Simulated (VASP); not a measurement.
# Settings for FeO: Mössbauer parameters

FeO, Fm-3m (no. 225), 2 atoms in the cell. PBE, Moessbauer parameters; PAW potentials Fe_sv, O (PBE set). VASP 6.6.1.

Wanted: quadrupole splitting within 0.02 mm/s; hyperfine field within 0.5 T.

POSCAR:
```
FeO
1.0
    0.0000000000      2.1554000000      2.1554000000
    2.1554000000      0.0000000000      2.1554000000
    2.1554000000      2.1554000000      0.0000000000
Fe O
1 1
Direct
    0.0000000000      0.0000000000      0.0000000000
    0.5000000000      0.5000000000      0.5000000000
```

The series start from ENCUT (eV): 600; k mesh: 7 × 7 × 7; EDIFF (eV): 1e-7; PREC: Accurate; LREAL: no; ALGO: Normal. Each series keeps the choices made before it, and each single choice may use up half of a tolerance.

## ENCUT (eV)

| ENCUT (eV) | Quadrupole splitting, largest deviation (mm/s) | Hyperfine field, largest deviation (T) | SCF iterations | Time (s) |
|---|---|---|---|---|
| 400 | 0.000 | 0.43 | 16 | 16 |
| 500 | 0.000 | 0.09 | 16 | 18 |
| 600 | 0.000 | 0.05 | 16 | 19 |
| 700 | 0.000 | 0.02 | 16 | 22 |
| 800 | 0.000 | 0.01 | 16 | 24 |
| 1000 (reference) | 0.000 | 0.00 | 16 | 26 |

Chosen: 500, the loosest value from which every tighter one stays within half of the tolerance.

## k mesh

| k mesh | Quadrupole splitting, largest deviation (mm/s) | Hyperfine field, largest deviation (T) | SCF iterations | Time (s) |
|---|---|---|---|---|
| 3 × 3 × 3 | 0.000 | 9.87 | 15 | 15 |
| 4 × 4 × 4 | 0.000 | 2.23 | 16 | 15 |
| 6 × 6 × 6 | 0.000 | 0.79 | 16 | 19 |
| 7 × 7 × 7 | 0.000 | 0.04 | 16 | 18 |
| 8 × 8 × 8 | 0.000 | 0.44 | 16 | 18 |
| 10 × 10 × 10 (reference) | 0.000 | 0.00 | 16 | 22 |

Chosen: 10 × 10 × 10; the next looser run is off by more than half of the tolerance, so convergence isn't shown beyond this value.

## EDIFF (eV)

| EDIFF (eV) | Quadrupole splitting, largest deviation (mm/s) | Hyperfine field, largest deviation (T) | SCF iterations | Time (s) |
|---|---|---|---|---|
| 0.0001 | 0.000 | 1.72 | 12 | 17 |
| 1e-5 | 0.000 | 0.20 | 14 | 24 |
| 1e-6 | 0.000 | 0.23 | 14 | 18 |
| 1e-7 | 0.000 | 0.01 | 16 | 22 |
| 1e-8 (reference) | 0.000 | 0.00 | 19 | 28 |

Chosen: 1e-5.

The chosen value ran slower here than the next tighter one.

## PREC

| PREC | Quadrupole splitting, largest deviation (mm/s) | Hyperfine field, largest deviation (T) | SCF iterations | Time (s) |
|---|---|---|---|---|
| Accurate | 0.000 | 0.00 | 14 | 24 |
| Normal | 0.000 | 0.00 | 14 | 16 |

Chosen: Normal, the fastest of those that stay within half of the tolerance.

## LREAL

| LREAL | Quadrupole splitting, largest deviation (mm/s) | Hyperfine field, largest deviation (T) | SCF iterations | Time (s) |
|---|---|---|---|---|
| no | 0.000 | 0.00 | 14 | 16 |
| Auto | 0.000 | 0.01 | 14 | 17 |

Chosen: no; no other choice that stays within half of the tolerance saves 30 % of the time.

## ALGO

| ALGO | Quadrupole splitting, largest deviation (mm/s) | Hyperfine field, largest deviation (T) | SCF iterations | Time (s) |
|---|---|---|---|---|
| Normal | 0.000 | 0.00 | 14 | 16 |
| Fast | 0.000 | 0.35 | 14 | 15 |
| All | 0.000 | 0.19 | 18 | 31 |

Chosen: Normal.

All of these runs have EDIFF = 1e-5, as chosen above, so part of the differences may be unfinished self-consistency or another electronic state.

## All choices together

| Input | Quadrupole splitting, largest deviation (mm/s) | Hyperfine field, largest deviation (T) |
|---|---|---|
| defaults, on a 6 × 6 × 6 mesh (naive) | 0.002 | 1.52 |
| chosen settings | 0.000 | 0.14 |
| reference settings throughout | 0.000 | 0.00 |

The chosen settings stay within the tolerance of the reference run, but the reference itself isn't shown to be converged in: k mesh.

Values of the reference run: Quadrupole splitting: -0.0001 mm/s; Hyperfine field: -37.84, 22.75 T.

## The input

INCAR:
```
GGA = PE
PREC = Normal
ENCUT = 500
EDIFF = 1E-5
LREAL = False
LASPH = True
ALGO = Normal
NELM = 120
LWAVE = False
LCHARG = False
ISMEAR = 0
SIGMA = 0.02
ISPIN = 2
MAGMOM = 3 0
LORBIT = 11
LMAXMIX = 4
LEFG = True
QUAD_EFG = 160 -25.58
LHYPERFINE = True
NGYROMAG = 1.3789 -5.7742
KPAR = 2
```

KPOINTS:
```
Automatic mesh
0
Gamma
  10 10 10
  0 0 0
```

Commands:
```
cat potpaw_PBE.64/Fe_sv/POTCAR potpaw_PBE.64/O/POTCAR > POTCAR
mpirun -np 2 vasp_std > vasp.out
```

Limits: The run is of a ferromagnetic state, which has no gap here; the crystal's own order may differ; these potentials hold the 3s shell of Fe in the valence; contact fields depend strongly on where it sits; the largest deviation of the field may sit on another element than the Mössbauer nucleus; at EDIFF = 1e-05 ALGO = Fast ends 0.7 times the tolerance away, so this threshold isn't safe for every algorithm.

The chosen input took VASP 6.6.1 16 s on 2 cores (Intel Xeon 6975P-C (Granite Rapids)), a shared host.

## An input that fails: one k point for a small cell

The electronic loop stops at its limit of 120 steps.

k mesh: 7 × 7 × 7 becomes 1 × 1 × 1.

Changes against the starting input:
```
- KPAR = 2
```
